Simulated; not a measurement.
# FeBiO3: convergence and cost

The task here is to estimate one member of a computed series from the others.

Computed with an electronic-structure code (DFT PBE, scalar-relativistic, plane waves, PAW, unless a step's input says otherwise).

1 further run of the same task is left out (set aside as unsound or not needed).

## The structure to begin with

Symmetry: R-3m, No. 166, trigonal system. Conventional cell: a = 5.569 Å, b = 5.569 Å, c = 6.893 Å, α = 90.00°, β = 90.00°, γ = 120.00°. Fe (site symmetry -3m) is surrounded by 6 O at 1.98 Å. Bi (site symmetry -3m) is surrounded by 12 O at 2.78 to 2.80 Å. O (site symmetry 2/m) is surrounded by 2 Fe at 1.98 Å and 4 Bi at 2.78 to 2.80 Å.

Structure file:

```cif
data_structure
_symmetry_space_group_name_H-M 'P 1'
_symmetry_Int_Tables_number 1
_cell_length_a 3.9520
_cell_length_b 3.9520
_cell_length_c 3.9520
_cell_angle_alpha 89.600
_cell_angle_beta 89.600
_cell_angle_gamma 89.600
_cell_volume 61.72
loop_
_atom_site_label
_atom_site_type_symbol
_atom_site_fract_x
_atom_site_fract_y
_atom_site_fract_z
_atom_site_occupancy
Fe1 Fe 0.50000 0.50000 0.50000 1
Bi1 Bi 0.00000 0.00000 0.00000 1
O1 O 0.00000 0.50000 0.50000 1
O2 O 0.50000 0.00000 0.50000 1
O3 O 0.50000 0.50000 0.00000 1
```

Source of the structure: the Crystallography Open Database. It is taken as it stands there.

## The base run, which the others are set against

input.yaml

```yaml
crystal:
  lattice:
    - [2.7847129561, 1.6077547748, 2.2975620489]
    - [-2.7847129561, 1.6077547748, 2.2975620489]
    - [0.0, -3.2155095497, 2.2975620489]
  atoms:
    - { symbol: Fe, position: [0.5, 0.5, 0.5], spin: 3.15 }
    - { symbol: Bi, position: [0.0, 0.0, 0.0] }
    - { symbol: O, position: [0.0, 0.5, 0.5] }
    - { symbol: O, position: [0.5, 0.0, 0.5] }
    - { symbol: O, position: [0.5, 0.5, 0.0] }
basis:
  ecutwfc: 420
kpoints:
  mp_grid: { grid: [12, 12, 12] }
hamiltonian:
  xc: pbe
scf:
  occupations: { method: gaussian, width: 0.1 }
output:
  forces: true
  stress: true
  eigenvalues: true
  populations: true
magnetization:
  spin_polarized: true
```

It was run beforehand and gave: -3715.3965 eV/atom at zero smearing, pressure -9.56 GPa, largest force 0.000 eV/Å, no gap on the mesh, site moments Fe +2.80, O +0.09 (×3) μB, in 13 SCF cycles and 43 s.

The first run:

input.yaml

```yaml
crystal:
  lattice:
    - [2.7847129561, 1.6077547748, 2.2975620489]
    - [-2.7847129561, 1.6077547748, 2.2975620489]
    - [0.0, -3.2155095497, 2.2975620489]
  atoms:
    - { symbol: Fe, position: [0.5, 0.5, 0.5], spin: 3.08 }
    - { symbol: Bi, position: [0.0, 0.0, 0.0] }
    - { symbol: O, position: [0.0, 0.5, 0.5] }
    - { symbol: O, position: [0.5, 0.0, 0.5] }
    - { symbol: O, position: [0.5, 0.5, 0.0] }
basis:
  ecutwfc: 300
kpoints:
  mp_grid: { grid: [12, 12, 12] }
hamiltonian:
  xc: pbe
scf:
  occupations: { method: gaussian, width: 0.1 }
output:
  forces: true
  stress: true
  eigenvalues: true
  populations: true
magnetization:
  spin_polarized: true
relax:
  adjacent_minimum: "off"
  f_tol: 0.01
  max_steps: 60
  cell: { stress_tol: 0.05 }
```

The run is started by

```sh
$ dft run input.yaml --threads 1 --pin off --max-ram 2560MiB --backend cpu --events-out ev --progress --plain --runs-dir out
```

Among the steps run: Relaxation, cutoff: 300 eV; Relaxing with cutoff 350 eV; Relaxing with cutoff 520 eV; Relaxing with cutoff 650 eV.

One table of the session follows, with a row left open; its other results are not shown here.

It belongs to the step «The sweep of the cutoff of a full relaxation side by side». 

| cutoff | volume (Å³/atom) |
| --- | --- |
| 300 | 11.41 |
| 350 | ? |
| 420 | 11.50 |
| 520 | 11.50 |
| 650 | 11.50 |

**Question.** Estimate the row for cutoff = 350.

Worked estimate for «volume (Å³/atom)». A straight line through the neighbours (300, 11.41) and (420, 11.50) gives 11.41 + (11.50 − 11.41) × (350 − 300) / (420 − 300) = 11.45; a parabola fitted to 3 rows on both sides gives 11.46.

As computed: volume (Å³/atom): 11.52. In «volume (Å³/atom)» the line misses by -0.07 and the parabola by -0.06. Between these rows the values bend or scatter more than so simple an estimate can follow.

To keep in mind: Without a U such compounds often come out metallic though many are antiferromagnetic insulators. Warnings in the runs' records: cutoff below recommended.

Wall times with 5 atoms in the input, where recorded: PBE single point, 43 s; PBE cell relaxation (4 runs), 3.8 to 6.7 min each. They ran on one thread of Intel Xeon Platinum 8488C (Sapphire Rapids). This isn't a like-for-like benchmark. The hosts were shared with other jobs. The program was a development build.
